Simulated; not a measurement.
PbS, relaxation

Input:

```yaml
crystal:
  lattice:
    - [0.0, 3.0066064, 3.0066064]
    - [3.0066064, 0.0, 3.0066064]
    - [3.0066064, 3.0066064, 0.0]
  atoms:
    - { symbol: Pb, position: [0.0, 0.0, 0.0], spin: 2.0 }
    - { symbol: S, position: [0.5, 0.5, 0.5] }
  symmetry: { tolerance: 0.0003 }
kpoints:
  mp_grid: { grid: [5, 5, 5], shift: [0, 0, 0] }
scf:
  occupations: { method: fermi_dirac }
  max_iter: 80
hamiltonian:
  pseudopotentials: { kind: paw }
  xc: r2scan
basis:
  ecutwfc: 500
output:
  forces: true
  stress: true
  eigenvalues: true
relax:
  max_steps: 40
  cell: {}
```

The command:

```bash
dft run input.yaml --threads 1 --pin off --max-ram 2560MiB --backend cpu --events-out ev --progress --plain --runs-dir out
```

Origin of the cell: a database entry, scaled a little.

Output:

```
Error: inconsistent input (magnetization.spin_polarized): false but per-atom `spin:`, `per_species`, `initial_magnetization`, `magnetic_field`, or `spin_locking` is set
```

Q: What is wrong with this input?

A: It holds a moment without spin polarisation: `magnetization` left out; `crystal.atoms[0].spin` typed as 2.0. The input was rejected before any iteration.

The run behind this (2 atoms in its input) lasted 0.02 s of wall time on one thread (processor not recorded). The program was a development build.
